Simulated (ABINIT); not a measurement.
# SrFeO3 (Pm-3m) in ABINIT: convergence with cutoff

Aim: find how far cutoff must go before the results for SrFeO3 settle, at PBE. This setting moves, with any that are tied to it; all else stays.

All numbers are computed with ABINIT 10.8.3 (patched build); they aren't measurements. Logs are shortened: lines on timing, memory, paths and dates and some standing lists are left out, and cuts for length are marked. The log counts tension as positive stress, the text compression.

### 1 The structure

The structure is cubic, space group Pm-3m (No. 221). Conventional cell: a = 3.829 Å, b = 3.829 Å, c = 3.829 Å, α = 90.00°, β = 90.00°, γ = 90.00°. Sr (site symmetry m-3m) is surrounded by 12 O at 2.71 Å. Around Fe (site symmetry m-3m) lie 6 O at 1.91 Å. O (site symmetry 4/mmm) is surrounded by 2 Fe at 1.91 Å.

The cell is a database's computed one.

### 2 With cutoff 10.5 Ha

run.abi reads:

```
pp_dirpath "./"
pseudos "Sr.GGA_PBE-JTH.xml, Fe.GGA_PBE-JTH.xml, O.GGA_PBE-JTH.xml"

acell 3*1.0
rprim
     7.2354094515     0.0000000000     0.0000000000
     0.0000000000     7.2354094515     0.0000000000
     0.0000000000     0.0000000000     7.2354094515
ntypat 3
znucl 38 26 8
natom 5
typat 1 2 3 3 3
xred
     0.0000000000     0.0000000000     0.0000000000
     0.5000000000     0.5000000000     0.5000000000
     0.5000000000     0.5000000000     0.0000000000
     0.5000000000     0.0000000000     0.5000000000
     0.0000000000     0.5000000000     0.5000000000

ecut 10.5
pawecutdg 63.6
pawxcdev 0

kptopt 1
ngkpt 5 5 5
nshiftk 1
shiftk 0.0 0.0 0.0

ixc 11

nband 28
occopt 7
tsmear 0.05 eV

nsppol 2
spinat
     0.0000000000     0.0000000000     0.0000000000
     0.0000000000     0.0000000000     3.0000000000
     0.0000000000     0.0000000000     0.0000000000
     0.0000000000     0.0000000000     0.0000000000
     0.0000000000     0.0000000000     0.0000000000

nstep 100
tolvrs 1.0e-9

iomode 3
prtwf 0
prtden 0
prteig 0
prtebands 0
```

Potentials or basis: JTH PAW PBE v2.0.

Launch:

```
$ abinit run.abi > log 2>&1
```

Run time: 52 s. Hardware: 1 thread of Arm Neoverse V1, shared host; peak memory 0.17 GiB.

It converged, with:

| Property | Result |
| --- | --- |
| Free energy | -5543.3058 eV |
| Band gap on the k mesh | none (metal or under the smearing width) |
| Net moment | 3.09 μB per cell |
| Site moments | Sr +0.01; Fe +2.62; O +0.10 μB |
| Valence electrons inside the program's atomic spheres | Sr 7.33; Fe 14.34; O 4.58 |

### 3 With cutoff 13 Ha

Edit run.abi of step 2 so:

```diff
@@ -19,3 +19,3 @@
 
-ecut 10.5
+ecut 13.0
 pawecutdg 63.6
```

Potentials or basis: JTH PAW PBE v2.0.

Launch:

```
$ abinit run.abi > log 2>&1
```

Run time: 52 s. Hardware: 1 thread of Arm Neoverse V1, shared host; peak memory 0.17 GiB.

The run converged. Its results:

```
Free energy                                           : -5550.4401 eV
Band gap on the k mesh                                : none (metal or under the smearing width)
Net moment                                            : 3.09 μB per cell
Site moments                                          : Sr +0.01; Fe +2.62; O +0.10 μB
Valence electrons inside the program's atomic spheres : Sr 7.32; Fe 14.32; O 4.56
```

### 4 With cutoff 15.5 Ha

Edit run.abi of step 3 so:

```diff
@@ -19,3 +19,3 @@
 
-ecut 13.0
+ecut 15.5
 pawecutdg 63.6
```

Launch:

```
$ abinit run.abi > log 2>&1
```

Wall time 64 s (1 thread of Arm Neoverse V1, shared host); peak memory 0.18 GiB.

It converged, with:

* Free energy: -5552.2541 eV
* Band gap on the k mesh: none (metal or under the smearing width)
* Net moment: 3.09 μB per cell
* Site moments: Sr +0.01; Fe +2.62; O +0.10 μB
* Valence electrons inside the program's atomic spheres: Sr 7.32; Fe 14.32; O 4.55

### 5 With cutoff 18 Ha

Edit run.abi of step 4 so:

```diff
@@ -19,3 +19,3 @@
 
-ecut 15.5
+ecut 18.0
 pawecutdg 63.6
```

Launch:

```
$ abinit run.abi > log 2>&1
```

It took 77 s on 1 thread of Arm Neoverse V1, shared host; peak memory 0.18 GiB.

It converged, with:

| Item | Value |
| --- | --- |
| Free energy | -5552.7381 eV |
| Band gap on the k mesh | none (metal or under the smearing width) |
| Net moment | 3.09 μB per cell |
| Site moments | Sr +0.01; Fe +2.62; O +0.10 μB |
| Valence electrons inside the program's atomic spheres | Sr 7.32; Fe 14.32; O 4.54 |

### 6 With cutoff 22 Ha

Edit run.abi of step 5 so:

```diff
@@ -19,3 +19,3 @@
 
-ecut 18.0
+ecut 22.0
 pawecutdg 63.6
```

Potentials or basis: JTH PAW PBE v2.0.

Launch:

```
$ abinit run.abi > log 2>&1
```

Wall time 89 s (1 thread of Arm Neoverse V1, shared host); peak memory 0.19 GiB.

It converged, with:

- Free energy: -5552.8922 eV
- Band gap on the k mesh: none (metal or under the smearing width)
- Net moment: 3.09 μB per cell
- Site moments: Sr +0.01; Fe +2.62; O +0.10 μB
- Valence electrons inside the program's atomic spheres: Sr 7.32; Fe 14.32; O 4.54

### 7 With cutoff 26 Ha

Edit run.abi of step 6 so:

```diff
@@ -19,3 +19,3 @@
 
-ecut 22.0
+ecut 26.0
 pawecutdg 63.6
```

Launch:

```
$ abinit run.abi > log 2>&1
```

Run time: 2.2 min. Hardware: 1 thread of Arm Neoverse V1, shared host; peak memory 0.2 GiB.

The run converged. Its results:

| Item | Value |
| --- | --- |
| Free energy | -5552.9306 eV |
| Pressure | -0.4 GPa |
| Band gap on the k mesh | none (metal or under the smearing width) |
| Net moment | 3.09 μB per cell |
| Site moments | Sr +0.01; Fe +2.62; O +0.10 μB |
| Valence electrons inside the program's atomic spheres | Sr 7.32; Fe 14.32; O 4.54 |

### 8 With cutoff 30 Ha

Edit run.abi of step 7 so:

```diff
@@ -19,3 +19,3 @@
 
-ecut 26.0
+ecut 30.0
 pawecutdg 63.6
```

Launch:

```
$ abinit run.abi > log 2>&1
```

It took 2.5 min on 1 thread of Arm Neoverse V1, shared host; peak memory 0.21 GiB.

It converged, with:

| Item | Value |
| --- | --- |
| Free energy | -5552.9757 eV |
| Pressure | -0.5 GPa |
| Band gap on the k mesh | none (metal or under the smearing width) |
| Net moment | 3.09 μB per cell |
| Site moments | Sr +0.01; Fe +2.62; O +0.10 μB |
| Valence electrons inside the program's atomic spheres | Sr 7.32; Fe 14.32; O 4.54 |

### 9 With cutoff 35 Ha

Edit run.abi of step 8 so:

```diff
@@ -19,3 +19,3 @@
 
-ecut 30.0
+ecut 35.0
 pawecutdg 63.6
```

Potentials or basis: JTH PAW PBE v2.0.

Launch:

```
$ abinit run.abi > log 2>&1
```

Run time: 4.2 min. Hardware: 1 thread of Arm Neoverse V1, shared host; peak memory 0.23 GiB.

Results (log left out):

- Free energy: -5553.0090 eV
- Pressure: -0.1 GPa
- Band gap on the k mesh: none (metal or under the smearing width)
- Net moment: 3.09 μB per cell
- Site moments: Sr +0.01; Fe +2.63; O +0.10 μB
- Valence electrons inside the program's atomic spheres: Sr 7.32; Fe 14.32; O 4.54

### 10 With cutoff 41.5 Ha

Edit run.abi of step 9 so:

```diff
@@ -19,3 +19,3 @@
 
-ecut 35.0
+ecut 41.5
 pawecutdg 63.6
```

Potentials or basis: JTH PAW PBE v2.0.

Launch:

```
$ abinit run.abi > log 2>&1
```

run.abo:

```text
.Version 10.8.3 of ABINIT
 Symmetries : space group Pm -3 m (#221); Bravais cP (primitive cubic)
================================================================================
 Values of the parameters that define the memory need of the present run
     intxc =       0    ionmov =       0      iscf =      17    lmnmax =      18
     lnmax =       6     mgfft =      45  mpssoang =       3    mqgrid =    3001
     natom =       5  nloc_mem =       2    nspden =       2   nspinor =       1
    nsppol =       2      nsym =      48    n1xccc =       1    ntypat =       3
    occopt =       7   xclevel =       2
       mpw =        4854          nfft =       91125          nkpt =          10
 PAW method is used; the additional fine FFT grid is defined by:
   mgfftf=        54    nfftf =    157464
================================================================================
================================================================================

--------------------------------------------------------------------------------
------------- Echo of variables that govern the present computation ------------
--------------------------------------------------------------------------------
 -outvars: echo values of preprocessed input variables --------
            acell      1.0000000000E+00  1.0000000000E+00  1.0000000000E+00 Bohr
              amu      8.76200000E+01  5.58470000E+01  1.59994000E+01
             ecut      4.15000000E+01 Hartree
              ixc          11
         kptrlatt        5    0    0      0    5    0      0    0    5
          kptrlen      3.61770473E+01
            natom           5
            nband          28
            ngfft          45      45      45
          ngfftdg          54      54      54
             nkpt          10
           nspden           2
           nsppol           2
            nstep         100
             nsym          48
           ntypat           3
           occopt           7
        pawecutdg      6.36000000E+01 Hartree
         pawxcdev           0
           prtden           0
        prtebands           0
           prteig           0
            prtwf           0
            rprim      7.2354094515E+00  0.0000000000E+00  0.0000000000E+00
                       0.0000000000E+00  7.2354094515E+00  0.0000000000E+00
                       0.0000000000E+00  0.0000000000E+00  7.2354094515E+00
          spgroup         221
           spinat      0.0000000000E+00  0.0000000000E+00  0.0000000000E+00
                       0.0000000000E+00  0.0000000000E+00  3.0000000000E+00
                       0.0000000000E+00  0.0000000000E+00  0.0000000000E+00
                       0.0000000000E+00  0.0000000000E+00  0.0000000000E+00
                       0.0000000000E+00  0.0000000000E+00  0.0000000000E+00
           tolvrs      1.00000000E-09
           tsmear      1.83746611E-03 Hartree
            typat      1  2  3  3  3
           useylm           1
           xangst      0.0000000000E+00  0.0000000000E+00  0.0000000000E+00
                       1.9144068953E+00  1.9144068953E+00  1.9144068953E+00
                       1.9144068953E+00  1.9144068953E+00  0.0000000000E+00
                       1.9144068953E+00  0.0000000000E+00  1.9144068953E+00
                       0.0000000000E+00  1.9144068953E+00  1.9144068953E+00
            xcart      0.0000000000E+00  0.0000000000E+00  0.0000000000E+00
                       3.6177047257E+00  3.6177047257E+00  3.6177047257E+00
                       3.6177047257E+00  3.6177047257E+00  0.0000000000E+00
                       3.6177047257E+00  0.0000000000E+00  3.6177047257E+00
                       0.0000000000E+00  3.6177047257E+00  3.6177047257E+00
             xred      0.0000000000E+00  0.0000000000E+00  0.0000000000E+00
                       5.0000000000E-01  5.0000000000E-01  5.0000000000E-01
[... 189 lines left out ...]
    4     -0.00000000000000    -0.00000000000000    -0.00000000000000
    5     -0.00000000000000    -0.00000000000000    -0.00000000000000
 frms,max,avg= 0.0000000E+00 0.0000000E+00   0.000E+00  0.000E+00  0.000E+00 h/b

 cartesian forces (eV/Angstrom) at end:
    1     -0.00000000000000    -0.00000000000000    -0.00000000000000
    2     -0.00000000000000    -0.00000000000000    -0.00000000000000
    3     -0.00000000000000    -0.00000000000000    -0.00000000000000
    4     -0.00000000000000    -0.00000000000000    -0.00000000000000
    5     -0.00000000000000    -0.00000000000000    -0.00000000000000
 frms,max,avg= 0.0000000E+00 0.0000000E+00   0.000E+00  0.000E+00  0.000E+00 e/A
 length scales=  1.000000000000  1.000000000000  1.000000000000 bohr
              =  0.529177210544  0.529177210544  0.529177210544 angstroms
 Fermi (or HOMO) energy (hartree) =   0.24420   Average Vxc (hartree)=  -0.42077
 Magnetization (Bohr magneton)=  3.08800002E+00
 Total spin up =  2.35440000E+01   Total spin down =  2.04560000E+01
 Eigenvalues (hartree) for nkpt=  10  k points, SPIN UP:
 kpt#   1, nband= 28, wtk=  0.00800, kpt=  0.0000  0.0000  0.0000 (reduced coord)
  -3.06941   -1.81933   -1.81933   -1.81933   -0.97417   -0.45424   -0.39886   -0.39886
  -0.31319   -0.31319   -0.31319    0.06816    0.06816    0.06816    0.10987    0.10987
   0.10987    0.16326    0.16326    0.16326    0.16516    0.16516    0.19201    0.19201
   0.19201    0.42419    0.42419    0.46325
      occupation numbers for kpt#   1
   1.00000    1.00000    1.00000    1.00000    1.00000    1.00000    1.00000    1.00000
   1.00000    1.00000    1.00000    1.00000    1.00000    1.00000    1.00000    1.00000
   1.00000    1.00000    1.00000    1.00000    1.00000    1.00000    1.00000    1.00000
   1.00000    0.00000    0.00000    0.00000
 prteigrs : prtvol=0 or 1, do not print more k-points.

 Eigenvalues (hartree) for nkpt=  10  k points, SPIN DOWN:
 kpt#   1, nband= 28, wtk=  0.00800, kpt=  0.0000  0.0000  0.0000 (reduced coord)
  -2.95397   -1.70710   -1.70710   -1.70710   -0.97380   -0.44682   -0.39007   -0.39007
  -0.31271   -0.31271   -0.31271    0.07240    0.07240    0.07240    0.17521    0.17521
   0.17521    0.19871    0.19871    0.19871    0.21237    0.21237    0.21237    0.25409
   0.25409    0.42737    0.42737    0.46905
      occupation numbers for kpt#   1
   1.00000    1.00000    1.00000    1.00000    1.00000    1.00000    1.00000    1.00000
   1.00000    1.00000    1.00000    1.00000    1.00000    1.00000    1.00000    1.00000
   1.00000    1.00000    1.00000    1.00000    1.00000    1.00000    1.00000    0.00000
   0.00000    0.00000    0.00000    0.00000
 prteigrs : prtvol=0 or 1, do not print more k-points.

--- !EnergyTerms
iteration_state     : {dtset: 1, }
comment             : Components of total free energy in Hartree
kinetic             :  4.42314187205172E+01
hartree             :  5.30472728719331E+01
xc                  : -1.92034646284719E+01
Ewald energy        : -1.35715536478434E+02
psp_core            :  7.91934852268996E+00
local_psp           : -1.50342151989172E+02
PAW spherical_terms : -4.00627715586904E+00
internal            : -2.04069390136807E+02
'-kT*entropy'       : -1.55094703518346E-04
total_energy        : -2.04069545231510E+02
total_energy_eV     : -5.55301521633632E+03
...

--- !EnergyTermsDC
iteration_state     : {dtset: 1, }
comment             : '"Double-counting" decomposition of free energy'
band_energy         : -2.03000630373917E+01
Ewald energy        : -1.35715536478434E+02
psp_core            :  7.91934852268996E+00
xc_dc               : -4.93789798514417E+01
PAW spherical_terms : -6.59415721519387E+00
internal            : -2.04069388059771E+02
'-kT*entropy'       : -1.55094703518346E-04
total_energy_dc     : -2.04069543154475E+02
total_energy_dc_eV  : -5.55301515981730E+03
...

--- !EnergyTermsWithPAWCore
iteration_state     : {dtset: 1, }
comment             : 'Components of total free energy, including PAW core contributions'
Total energy        : -4.67825922914905E+03
Total energy DC     : -4.67825922707202E+03
Total energy (eV)   : -1.27301918843200E+05
Total energy DC (eV): -1.27301918786681E+05
...

 Cartesian components of stress tensor (hartree/bohr^3)
  sigma(1 1)= -2.44861108E-06  sigma(3 2)=  0.00000000E+00
  sigma(2 2)= -2.44861108E-06  sigma(3 1)=  0.00000000E+00
  sigma(3 3)= -2.44861108E-06  sigma(2 1)=  0.00000000E+00

-Cartesian components of stress tensor (GPa)         [Pressure=  7.2041E-02 GPa]
- sigma(1 1)= -7.20406251E-02  sigma(3 2)=  0.00000000E+00
- sigma(2 2)= -7.20406251E-02  sigma(3 1)=  0.00000000E+00
- sigma(3 3)= -7.20406251E-02  sigma(2 1)=  0.00000000E+00

== END DATASET(S) ==============================================================
================================================================================

 -outvars: echo values of variables after computation  --------
            acell      1.0000000000E+00  1.0000000000E+00  1.0000000000E+00 Bohr
           etotal     -2.0406954315E+02
            fcart     -0.0000000000E+00 -0.0000000000E+00 -0.0000000000E+00
                      -0.0000000000E+00 -0.0000000000E+00 -0.0000000000E+00
                      -0.0000000000E+00 -0.0000000000E+00 -0.0000000000E+00
                      -0.0000000000E+00 -0.0000000000E+00 -0.0000000000E+00
                      -0.0000000000E+00 -0.0000000000E+00 -0.0000000000E+00
            rprim      7.2354094515E+00  0.0000000000E+00  0.0000000000E+00
                       0.0000000000E+00  7.2354094515E+00  0.0000000000E+00
                       0.0000000000E+00  0.0000000000E+00  7.2354094515E+00
           strten     -2.4486110773E-06 -2.4486110773E-06 -2.4486110773E-06
                       0.0000000000E+00  0.0000000000E+00  0.0000000000E+00
           xangst      0.0000000000E+00  0.0000000000E+00  0.0000000000E+00
                       1.9144068953E+00  1.9144068953E+00  1.9144068953E+00
                       1.9144068953E+00  1.9144068953E+00  0.0000000000E+00
                       1.9144068953E+00  0.0000000000E+00  1.9144068953E+00
                       0.0000000000E+00  1.9144068953E+00  1.9144068953E+00
             xred      0.0000000000E+00  0.0000000000E+00  0.0000000000E+00
                       5.0000000000E-01  5.0000000000E-01  5.0000000000E-01
                       5.0000000000E-01  5.0000000000E-01  0.0000000000E+00
                       5.0000000000E-01  0.0000000000E+00  5.0000000000E-01
                       0.0000000000E+00  5.0000000000E-01  5.0000000000E-01
 Calculation completed.
```

It took 3.6 min on 1 thread of Arm Neoverse V1, shared host; peak memory 0.25 GiB.

What came out:

| Item | Value |
| --- | --- |
| Free energy | -5553.0152 eV |
| Pressure | 0.1 GPa |
| Band gap on the k mesh | none (metal or under the smearing width) |
| Net moment | 3.09 μB per cell |
| Site moments | Sr +0.01; Fe +2.63; O +0.10 μB |
| Valence electrons inside the program's atomic spheres | Sr 7.32; Fe 14.32; O 4.54 |

### 11 Summary

```csv
cutoff,"energy less the tightest run, at zero smearing (meV/atom)",SCF cycles,CPU time (s),peak memory (GiB)
10.5 Ha,1941.82,28,52,0.17
13 Ha,515.01,25,52,0.17
15.5 Ha,152.20,26,64,0.18
18 Ha,55.40,26,77,0.18
22 Ha,24.59,25,89,0.19
26 Ha,16.92,26,130,0.2
30 Ha,7.90,27,150,0.21
35 Ha,1.23,38,250,0.23
41.5 Ha,0.00,26,220,0.25
```

Not settled before the last step: the energy (to 1 meV/atom). The tightest run that finished is the yardstick and may itself not be fully converged.

Caveats: a cell with one magnetic atom can't hold antiferromagnetic order, which such compounds often take; semilocal functionals often make such compounds metallic where correlation or magnetic order opens a gap, which also shifts bond lengths.
